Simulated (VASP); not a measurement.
A run of VASP 6.6.1:

The input INCAR:

```
SYSTEM = BaO
PREC = Accurate
ENCUT = 600
EDIFF = 1E-7
ISMEAR = 0
SIGMA = 0.02
LREAL = .False.
LASPH = .True.
NELM = 80
ALGO = Fast
ISIF = 3
LWAVE = .False.
LCHARG = .False.
GGA = CA
IBRION = 2
NSW = 90
EDIFFG = -0.005
```

KPOINTS

```
Automatic mesh
0
Gamma
  9 9 4
  0 0 0
```

Contents of POSCAR:

```
BaO
1.0
    3.8186334600      0.0000000000      0.0000000000
   -1.9093167300      3.3070335900      0.0000000000
    0.0000000000      0.0000000000      6.6541991900
Ba O
2 2
Direct
    0.3333333300      0.6666666700      0.2500000000
    0.6666666700      0.3333333300      0.7500000000
    0.0000000000      0.0000000000      0.5000000000
    0.0000000000      0.0000000000      0.0000000000
```

Potentials or basis: VASP PAW LDA potentials, release 64 (Ba_sv, O).

The run is started by

```sh
$ cat potpaw_LDA.64/Ba_sv/POTCAR potpaw_LDA.64/O/POTCAR > POTCAR
$ mpirun -np 1 vasp_std > vasp.out
```

Hardware: 1 thread of Intel(R) Xeon(R) Platinum 8259CL CPU @ 2.50GHz (Skylake/Cascade Lake), on a shared host.

Q: How long does it take, and how much memory?

A: Wall time 4.4 min on 1 thread of Intel(R) Xeon(R) Platinum 8259CL CPU @ 2.50GHz (Skylake/Cascade Lake), on a shared host, peak memory 0.24 GiB. Counts: scf iterations 67, k points 36, ion steps 5.
